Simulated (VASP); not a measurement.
# BaZrO3 (Pm-3m) in VASP: a series of runs

The runs below take BaZrO3 through single point, relaxation of cell and atoms, with PBE.

Everything below comes from runs of VASP 6.6.1. Logs are shortened: lines on timing, memory, paths and dates and some standing lists are left out, and cuts for length are marked.

## Step 1: The structure

It takes space group Pm-3m (No. 221, cubic). The conventional cell has a = 4.227 Å, b = 4.227 Å, c = 4.227 Å, α = 90.00°, β = 90.00°, γ = 90.00°. Ba (site symmetry m-3m) has 12 O at 2.99 Å as nearest neighbours. Zr (site symmetry m-3m) is surrounded by 6 O at 2.11 Å. Around O (site symmetry 4/mmm) lie 2 Zr at 2.11 Å.

## Step 2: Single point, PBE

The input, INCAR:

```
  PREC = Accurate
  ENCUT = 520
  EDIFF = 1E-6
  ISMEAR = 0
  SIGMA = 0.02
  LREAL = F
  LASPH = T
  NELM = 100
  ALGO = Normal
  ISIF = 2
  LWAVE = F
  LCHARG = T
  GGA = PE
  LELF = T
  LVHAR = T
  NBANDS = 28
```

The input, KPOINTS:

```
regular mesh
0
Gamma
  6 6 6
```

The input, POSCAR:

```
BaZrO3
1.0
    4.2272005361      0.0000000000      0.0000000000
    0.0000000000      4.2272005361      0.0000000000
    0.0000000000      0.0000000000      4.2272005361
Ba Zr O
1 1 3
Direct
    0.5000000000      0.5000000000      0.5000000000
    0.0000000000      0.0000000000      0.0000000000
    0.5000000000      0.0000000000      0.0000000000
    0.0000000000      0.5000000000      0.0000000000
    0.0000000000      0.0000000000      0.5000000000
```

Potentials or basis: VASP PAW PBE potentials, release 64 (Ba_sv, Zr_sv, O).

Launch:

```bash
> cat potpaw_PBE.64/Ba_sv/POTCAR potpaw_PBE.64/Zr_sv/POTCAR potpaw_PBE.64/O/POTCAR > POTCAR
> mpirun -np 1 vasp_std > vasp.out
```

OUTCAR:

```text
PREC = Accurate
   ENCUT = 520
   EDIFF = 1E-6
   ISMEAR = 0
   LREAL = F
   LASPH = T
   NELM = 100
   ISIF = 2
   GGA = PE

 ion  position               nearest neighbor table
   1  0.500  0.500  0.500-   3 2.99   4 2.99   5 2.99   3 2.99   4 2.99   3 2.99   5 2.99   3 2.99
                             4 2.99   5 2.99   4 2.99   5 2.99   2 3.66   2 3.66   2 3.66   2 3.66
   2  0.000  0.000  0.000-   3 2.11   4 2.11   5 2.11   5 2.11   4 2.11   3 2.11   1 3.66   1 3.66
                             1 3.66   1 3.66   1 3.66   1 3.66   1 3.66   1 3.66
   3  0.500  0.000  0.000-   2 2.11   2 2.11   1 2.99   1 2.99   1 2.99   1 2.99
   4  0.000  0.500  0.000-   2 2.11   2 2.11   1 2.99   1 2.99   1 2.99   1 2.99
   5  0.000  0.000  0.500-   2 2.11   2 2.11   1 2.99   1 2.99   1 2.99   1 2.99

  LATTYP: Found a simple cubic cell.
 ALAT       =     4.2272005361

  Lattice vectors:

 A1 = (   4.2272005361,   0.0000000000,   0.0000000000)
 A2 = (   0.0000000000,   4.2272005361,   0.0000000000)
 A3 = (   0.0000000000,   0.0000000000,   4.2272005361)

Analysis of symmetry for initial positions (statically):
=====================================================================
 Subroutine PRICEL returns:
 Original cell was already a primitive cell.

 Routine SETGRP: Setting up the symmetry group for a
 simple cubic supercell.

 Subroutine GETGRP returns: Found 48 space group operations
 (whereof 48 operations were pure point group operations)
 out of a pool of 48 trial point group operations.

The static configuration has the point symmetry O_h .

Analysis of symmetry for dynamics (positions and initial velocities):
=====================================================================
 Subroutine PRICEL returns:
 Original cell was already a primitive cell.

 Routine SETGRP: Setting up the symmetry group for a
 simple cubic supercell.

 Subroutine GETGRP returns: Found 48 space group operations
 (whereof 48 operations were pure point group operations)
 out of a pool of 48 trial point group operations.

The dynamic configuration has the point symmetry O_h .

 Subroutine INISYM returns: Found 48 space group operations
 (whereof 48 operations are pure point group operations),
 and found     1 'primitive' translations

----------------------------------------------------------------------------------------

                                     Primitive cell

  volume of cell :      75.5368

  direct lattice vectors                    reciprocal lattice vectors
     4.227200536  0.000000000  0.000000000     0.236563180  0.000000000  0.000000000
     0.000000000  4.227200536  0.000000000     0.000000000  0.236563180  0.000000000
     0.000000000  0.000000000  4.227200536     0.000000000  0.000000000  0.236563180

  length of vectors
     4.227200536  4.227200536  4.227200536     0.236563180  0.236563180  0.236563180

  position of ions in fractional coordinates (direct lattice)
     0.500000000  0.500000000  0.500000000
     0.000000000  0.000000000  0.000000000
     0.500000000  0.000000000  0.000000000
     0.000000000  0.500000000  0.000000000
     0.000000000  0.000000000  0.500000000

  ion indices of the primitive-cell ions
   primitive index   ion index
                 1           1
                 2           2
                 3           3
                 4           4
                 5           5

----------------------------------------------------------------------------------------

 KPOINTS: regular mesh

Automatic generation of k-mesh.
 Grid dimensions read from file:
 generate k-points for:    6    6    6

 Generating k-lattice:

  Cartesian coordinates                     Fractional coordinates (reciprocal lattice)
     0.039427197  0.000000000  0.000000000     0.166666667  0.000000000  0.000000000
     0.000000000  0.039427197  0.000000000     0.000000000  0.166666667  0.000000000
     0.000000000  0.000000000  0.039427197     0.000000000  0.000000000  0.166666667

  Length of vectors
     0.039427197  0.039427197  0.039427197

  Shift w.r.t. Gamma in fractional coordinates (k-lattice)
     0.000000000  0.000000000  0.000000000

 Subroutine IBZKPT returns following result:
 ===========================================

 Found     20 irreducible k-points:

 Following reciprocal coordinates:
            Coordinates               Weight
  0.000000  0.000000  0.000000      1.000000
  0.166667  0.000000  0.000000      6.000000
  0.333333  0.000000  0.000000      6.000000
  0.500000  0.000000  0.000000      3.000000
  0.166667  0.166667  0.000000     12.000000
  0.333333  0.166667  0.000000     24.000000
[... 12 lines left out ...]
  0.500000  0.500000  0.333333      6.000000
  0.500000  0.500000  0.500000      1.000000
   k-points           NKPTS =     20   k-points in BZ     NKDIM =     20   number of bands    NBANDS=     28
   number of dos      NEDOS =    301   number of ions     NIONS =      5
   total plane-waves  NPLWV =  32768
   dimension x,y,z NGX =    32 NGY =   32 NGZ =   32
   dimension x,y,z NGXF=    64 NGYF=   64 NGZF=   64
   ions per type =               1   1   3
   NGX,Y,Z   is equivalent  to a cutoff of  12.58, 12.58, 12.58 a.u.
   NGXF,Y,Z  is equivalent  to a cutoff of  25.17, 25.17, 25.17 a.u.
 SYSTEM =  unknown system
   PREC   = accura    normal or accurate (medium, high low for compatibility)
   ISTART =      0    job   : 0-new  1-cont  2-samecut
   ICHARG =      2    charge: 1-file 2-atom 10-const
   ISPIN  =      1    spin polarized calculation?
   LNONCOLLINEAR =      F non collinear calculations
   LSORBIT =      F    spin-orbit coupling
   LASPH  =      T    aspherical Exc in radial PAW
   ENCUT  =  520.0 eV  38.22 Ry    6.18 a.u.   7.86  7.86  7.86*2*pi/ulx,y,z
   NELM   =    100;   NELMIN=  2; NELMDL= -5     # of ELM steps
   EDIFF  = 0.1E-05   stopping-criterion for ELM
   LREAL  =      F    real-space projection
   EDIFFG = 0.1E-04   stopping-criterion for IOM
   NSW    =      0    number of steps for IOM
   IBRION =     -1    ionic relax: 0-MD 1-quasi-New 2-CG
   NFREE  =      0    steps in history (QN), initial steepest desc. (CG)
   ISIF   =      2    stress and relaxation
   ISYM   =      2    0-nonsym 1-usesym 2-fastsym
   POTIM  = 0.5000    time-step for ionic-motion
   TEBEG  =    0.0;   TEEND  =   0.0 temperature during run
   PSTRESS=    0.0 pullay stress
   NELECT =      40.0000    total number of electrons
   NUPDOWN=      -1.0000    fix difference up-down
   EMIN   =  10.00;   EMAX   =-10.00  energy-range for DOS
   EFERMI =   0.00;   METHOD = LEGACY
   ISMEAR =     0;   SIGMA  =   0.02  broadening in eV -4-tet -1-fermi 0-gaus
   EFERMI_NEDOS =   21; number of points for ismear=-14 and -15
   IALGO  =     38    algorithm
   IMIX   =      4    mixing-type and parameters
     AMIX     =   0.40;   BMIX     =  1.00
     AMIX_MAG =   1.60;   BMIX_MAG =  1.00
  volume/ion in A,a.u.               =      15.11       101.95
  Fermi-wavevector in a.u.,A,eV,Ry     =   1.324470  2.502885 23.867606  1.754220
  Thomas-Fermi vector in A             =   2.454002
   LORBIT       =      0    0 simple, 1 ext, 2 COOP (PROOUT), +10 PAW based schemes
   GGA     = PE    functional components
   LHFCALC =     F    Hartree Fock is set to
   AEXX    =    0.0000 exact exchange contribution
   IVDW    =     0    specifies the selected vdW correction
   LEPSILON=     F    determine dielectric tensor
   LRPA    =     F    only Hartree local field effects (RPA)
 non-spin polarized calculation
 Gauss-broadening in eV      SIGMA  =   0.02
  energy-cutoff  :      520.00
  volume of cell :       75.54
 maximum number of plane-waves:      2054
 NGX is ok and might be reduce to    32
   NGX = 15   NGY = 15   NGZ = 15

 number of electron      39.9999986 magnetization

 Free energy of the ion-electron system (eV)
  ---------------------------------------------------
  ext. energy  EPLUGINS =         0.00000000
  ---------------------------------------------------
  free energy    TOTEN  =       -41.72345872 eV

  energy without entropy =      -41.72345872  energy(sigma->0) =      -41.72345872

 E-fermi :   3.7998     XC(G=0): -10.6426

 val. band max:        3.6087715500   @ k =   0.5000   0.5000   0.5000
 cond. band min:       6.7410825240   @ k =   0.0000   0.0000   0.0000
 fundamental gap:      3.1323109741
 Fermi energy:         3.7998247824

 k-point     1 :       0.0000    0.0000    0.0000
  band No.  band energies     occupation
      1     -43.5702      2.00000
      2     -21.7869      2.00000
      3     -21.6973      2.00000
      4     -21.6973      2.00000
      5     -21.6973      2.00000
      6     -12.7182      2.00000
[... 20 lines left out ...]
     27      10.7880      0.00000
     28      10.7880      0.00000

 k-point     2 :       0.1667    0.0000    0.0000
  band No.  band energies     occupation
      1     -43.5694      2.00000
      2     -21.8696      2.00000
      3     -21.6958      2.00000
      4     -21.6958      2.00000
      5     -21.6576      2.00000
      6     -12.7179      2.00000
[... 20 lines left out ...]
     27      10.7885      0.00000
     28      11.6078      0.00000

 k-point     3 :       0.3333    0.0000    0.0000
  band No.  band energies     occupation
      1     -43.5680      2.00000
      2     -21.9926      2.00000
      3     -21.6928      2.00000
      4     -21.6928      2.00000
      5     -21.6164      2.00000
      6     -12.8064      2.00000
[... 20 lines left out ...]
     27      11.0944      0.00000
     28      11.1897      0.00000

 k-point     4 :       0.5000    0.0000    0.0000
  band No.  band energies     occupation
      1     -43.5673      2.00000
      2     -22.0479      2.00000
      3     -21.6913      2.00000
      4     -21.6913      2.00000
      5     -21.6002      2.00000
      6     -12.8590      2.00000
[... 20 lines left out ...]
     27      10.8161      0.00000
     28      11.9609      0.00000

 k-point     5 :       0.1667    0.1667    0.0000
  band No.  band energies     occupation
      1     -43.5687      2.00000
      2     -21.8865      2.00000
      3     -21.7527      2.00000
      4     -21.6943      2.00000
      5     -21.6273      2.00000
      6     -12.6678      2.00000
[... 20 lines left out ...]
     27      11.2174      0.00000
     28      11.5813      0.00000

 k-point     6 :       0.3333    0.1667    0.0000
  band No.  band energies     occupation
      1     -43.5673      2.00000
      2     -21.9709      2.00000
      3     -21.7607      2.00000
      4     -21.6914      2.00000
      5     -21.6176      2.00000
      6     -12.6999      2.00000
[... 339 lines left out ...]
      5     -21.6647      2.00000
      6     -11.9832      2.00000
[... 20 lines left out ...]
     27      11.7564      0.00000
     28      11.7564      0.00000

 k-point    18 :       0.5000    0.3333    0.3333
  band No.  band energies     occupation
      1     -43.5630      2.00000
      2     -21.9188      2.00000
      3     -21.8537      2.00000
      4     -21.8521      2.00000
      5     -21.6772      2.00000
      6     -11.9259      2.00000
[... 20 lines left out ...]
     27      11.7155      0.00000
     28      12.3857      0.00000

 k-point    19 :       0.5000    0.5000    0.3333
  band No.  band energies     occupation
      1     -43.5623      2.00000
      2     -21.9055      2.00000
      3     -21.9055      2.00000
      4     -21.8510      2.00000
      5     -21.6810      2.00000
      6     -11.8352      2.00000
[... 20 lines left out ...]
     27      11.9700      0.00000
     28      12.7010      0.00000

 k-point    20 :       0.5000    0.5000    0.5000
  band No.  band energies     occupation
      1     -43.5616      2.00000
      2     -21.9034      2.00000
      3     -21.9034      2.00000
      4     -21.9034      2.00000
      5     -21.6729      2.00000
      6     -11.5765      2.00000
[... 20 lines left out ...]
     27      12.5850      0.00000
     28      12.5850      0.00000

------------------------ aborting loop because EDIFF is reached ----------------------------------------

  FORCE on cell =-STRESS in cart. coord.  units (eV):
  Direction    XX          YY          ZZ          XY          YZ          ZX
  --------------------------------------------------------------------------------------
  -------------------------------------------------------------------------------------
  Total        0.4428434      0.4428434      0.4428434      0.0000000      0.0000000     -0.0000000
  in kB        9.3929537      9.3929537      9.3929537      0.0000000      0.0000000     -0.0000000
  external PRESSURE =       9.3929537 kB  Pullay stress =       0.0000000 kB

 VOLUME and BASIS-vectors are now :
 -----------------------------------------------------------------------------
  energy-cutoff  :      520.00
  volume of cell :       75.54
      direct lattice vectors                 reciprocal lattice vectors
     4.227200536  0.000000000  0.000000000     0.236563180  0.000000000  0.000000000
     0.000000000  4.227200536  0.000000000     0.000000000  0.236563180  0.000000000
     0.000000000  0.000000000  4.227200536     0.000000000  0.000000000  0.236563180

 POSITION                                       TOTAL-FORCE (eV/Angst)
 -----------------------------------------------------------------------------------
      2.11360      2.11360      2.11360         0.000000      0.000000      0.000000
      0.00000      0.00000      0.00000         0.000000      0.000000      0.000000
      2.11360      0.00000      0.00000         0.000000      0.000000      0.000000
      0.00000      2.11360      0.00000         0.000000      0.000000      0.000000
      0.00000      0.00000      2.11360         0.000000      0.000000      0.000000
 -----------------------------------------------------------------------------------
    total drift:                                0.000000      0.000000     -0.000000

  FREE ENERGIE OF THE ION-ELECTRON SYSTEM (eV)
  ---------------------------------------------------
  free  energy   TOTEN  =       -41.7234587157 eV

  energy  without entropy=      -41.7234587157  energy(sigma->0) =      -41.72345872
```

Run time: 14 s. Hardware: 1 thread of Intel Xeon 6975P-C (Granite Rapids), shared host; peak memory 0.19 GiB.

What came out:

| Property | Result |
| --- | --- |
| Free energy | -41.7235 eV |
| Pressure | 0.9 GPa |
| Band gap on the k mesh | 3.13 eV, indirect (least direct gap 3.38 eV) |

Levels at points of the mesh, in eV from the valence-band top:
| k point | band 17 | band 18 | band 19 | band 20 | band 21 | band 22 | band 23 | band 24 |
| --- | --- | --- | --- | --- | --- | --- | --- | --- |
| (0.00, 0.00, 0.00) | -0.95 | -0.25 | -0.25 | -0.25 | 3.13 | 3.13 | 3.13 | 4.62 |
| (0.50, 0.00, 0.00) | -1.69 | -1.61 | -0.49 | -0.49 | 3.55 | 5.54 | 5.54 | 6.34 |
| (0.50, 0.50, 0.00) | -0.93 | -0.93 | -0.85 | -0.07 | 5.51 | 5.51 | 6.31 | 6.34 |
| (0.50, 0.50, 0.50) | -2.52 | 0.00 | 0.00 | 0.00 | 5.88 | 5.88 | 5.88 | 6.78 |

Caveat: spin-orbit coupling is left out, which moves the levels of the heavy elements.

## Step 3: Relaxation of cell and atoms, PBE

This run uses another cell than the first one, of 14.62 Å³/atom, 0.968 times its volume.

The input, INCAR:

```
SYSTEM = BaZrO3
PREC = Accurate
ENCUT = 600
EDIFF = 1E-6
ISMEAR = 0
SIGMA = 0.02
LREAL = .False.
LASPH = .True.
NELM = 100
ALGO = Fast
ISIF = 3
LWAVE = .False.
LCHARG = .False.
GGA = PE
IBRION = 2
NSW = 100
EDIFFG = -0.005
```

The input, KPOINTS:

```
Automatic mesh
0
Gamma
  6 6 6
  0 0 0
```

POSCAR: that of step 2 with these lines changed.

```diff
@@ -2,5 +2,5 @@
 1.0
-    4.2272005361      0.0000000000      0.0000000000
-    0.0000000000      4.2272005361      0.0000000000
-    0.0000000000      0.0000000000      4.2272005361
+    4.1815000000      0.0000000000      0.0000000000
+    0.0000000000      4.1815000000      0.0000000000
+    0.0000000000      0.0000000000      4.1815000000
 Ba Zr O
```

Potentials or basis: VASP PAW PBE potentials, release 64 (Ba_sv, Zr_sv, O).

Launch:

```bash
> cat potpaw_PBE.64/Ba_sv/POTCAR potpaw_PBE.64/Zr_sv/POTCAR potpaw_PBE.64/O/POTCAR > POTCAR
> mpirun -np 1 vasp_std > vasp.out
```

Wall time 3 min (1 thread of Intel Xeon 6975P-C (Granite Rapids), shared host); peak memory 0.24 GiB.

The run converged. Its results:

```yaml
Free_energy: -41.7276 eV
Relaxed_volume: 15.19 Å³/atom
Relaxed_cell: a = 4.235 Å, b = 4.235 Å, c = 4.235 Å, α = 90.00°, β = 90.00°, γ = 90.00°
Space_group_after_relaxing_to_0.05_Å: Pm-3m (No. 221)
Energy_gained_by_relaxing: 10.5 meV/atom
Ionic_steps: 16
Pressure_after_relaxing: 0.0 GPa
Band_gap_on_the_k_mesh: 3.12 eV, indirect (least direct gap 3.38 eV)
```

Step by step:
| step | energy change (eV) | largest force (eV/Å) | pressure (GPa) | volume (Å³) |
| --- | --- | --- | --- | --- |
| 1 | 0.0000 | 0.0000 | 6.17 | 73.11 |
| 2 | 0.0085 | 0.0000 | -5.74 | 79.23 |
| 3 | -0.0527 | 0.0000 | -0.06 | 75.97 |
| 4 | -0.0527 | 0.0000 | 0.07 | 75.91 |
| 5 | -0.0527 | 0.0000 | 0.07 | 75.91 |
| 6 | -0.0527 | 0.0000 | 0.08 | 75.92 |
| 7 | -0.0527 | 0.0000 | 0.07 | 75.92 |
| 8 | -0.0527 | 0.0000 | 0.07 | 75.92 |
| 9 | -0.0527 | 0.0000 | 0.06 | 75.92 |
| 10 | -0.0527 | 0.0000 | 0.07 | 75.92 |
| 11 | -0.0527 | 0.0000 | 0.07 | 75.92 |
| 12 | -0.0527 | 0.0000 | 0.07 | 75.92 |
| 13 | -0.0527 | 0.0000 | 0.07 | 75.92 |
| 14 | -0.0527 | 0.0000 | 0.07 | 75.92 |
| 15 | -0.0527 | 0.0000 | 0.07 | 75.93 |
| 16 | -0.0527 | 0.0000 | 0.04 | 75.94 |

Final structure:
```
CELL_PARAMETERS angstrom
4.23463 0.00000 0.00000
0.00000 4.23463 0.00000
0.00000 0.00000 4.23463
ATOMIC_POSITIONS crystal
Ba 0.50000 0.50000 0.50000
Zr 0.00000 0.00000 0.00000
O 0.50000 0.00000 0.00000
O 0.00000 0.50000 0.00000
O 0.00000 0.00000 0.50000
```

Levels at points of the mesh, in eV from the valence-band top:
| k point | band 17 | band 18 | band 19 | band 20 | band 21 | band 22 | band 23 | band 24 |
| --- | --- | --- | --- | --- | --- | --- | --- | --- |
| (0.00, 0.00, 0.00) | -0.94 | -0.26 | -0.26 | -0.26 | 3.12 | 3.12 | 3.12 | 4.61 |
| (0.50, 0.00, 0.00) | -1.69 | -1.60 | -0.49 | -0.49 | 3.54 | 5.51 | 5.51 | 6.32 |
| (0.50, 0.50, 0.00) | -0.93 | -0.93 | -0.86 | -0.07 | 5.48 | 5.48 | 6.28 | 6.31 |
| (0.50, 0.50, 0.50) | -2.52 | 0.00 | 0.00 | 0.00 | 5.86 | 5.86 | 5.86 | 6.73 |

Caveat: spin-orbit coupling is left out, which moves the levels of the heavy elements. A k mesh can miss the band edges.
